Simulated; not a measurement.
As under changes of volume

One of the cells (22.434 Å³/atom); the others are scaled copies at fixed shape and fractional positions:

```xyz
4
Lattice="1.8250 -5.5000 0.0000 1.8250 5.5000 0.0000 0.0000 0.0000 4.4700" Properties=species:S:1:pos:R:3 pbc="T T T"
As    1.8250    1.2100    2.5032
As    1.8250   -4.2900    4.2018
As    1.8250   -1.2100    1.9668
As    1.8250    4.2900    0.2682
```

This isn't the form of As at room conditions, which is rhombohedral.

| Item | Value |
| --- | --- |
| Program | unnamed code |
| Functional | r2SCAN |
| Potentials or basis | all-electron LAPW, scalar-relativistic |
| Cutoff | 275 eV (chosen from the basis error) |
| Basis error allowed | 0.002 eV/atom |
| k mesh | 8 × 8 × 6 |
| Occupations | fermi-dirac, width 0.05 eV |
| Spin | no spin polarisation |

| volume (Å³/atom) | energy over the lowest point (meV/atom) | pressure (GPa) | gap on the mesh (eV) | largest force (eV/Å) |
| --- | --- | --- | --- | --- |
| 21.088 | 34.96 | 6.7 | 0.13 | 0.250 |
| 21.536 | 18.86 | 4.8 | 0.18 | 0.181 |
| 21.985 | ? | ? | ? | ? |
| 22.434 | 1.85 | 1.4 | 0.19 | 0.379 |
| 22.882 | 0.00 | 0.0 | 0.17 | 0.510 |
| 23.331 | 1.97 | -1.3 | 0.16 | 0.638 |
| 23.780 | 7.38 | -2.5 | 0.12 | 0.759 |

Task: What does the run at 21.985 Å³/atom give?

Result: Energy over the lowest point 7.99 meV/atom; pressure 3.0 GPa; gap on the mesh 0.20 eV; largest force 0.253 eV/Å.

Worked out: A Birch-Murnaghan fit of order 3 (a polynomial in V^(-2/3)) to the other rows has its minimum at 22.87 Å³/atom with B0 = V·E''(V) = 70 GPa and B' = 4.4 at fixed shape and positions, which overstates the stiffness. It gives 7.98 meV/atom at 21.985 Å³/atom, against the run's 7.99, and -dE/dV = 3.0 GPa, against 3.0. A parabola through the other rows of the gap, of slope 0.5 eV per unit of ln V there, gives 0.19 eV, against the run's 0.20.

Energies are extrapolated to zero smearing.

A mesh can miss the band edges. Spin-orbit coupling on As is left out.

Run times: 7 timed runs behind this (r2SCAN single point; inputs of 4 atoms) took 46 to 55 s of wall time each (median 50 s), on 2 threads of AMD EPYC 7R43 (Zen 3). Launch command: `dft run input.yaml --threads 2 --pin off --max-ram 8192MiB --backend cpu --events-out ev --progress --plain --runs-dir out`. The hosts were shared, and the program was a development build.
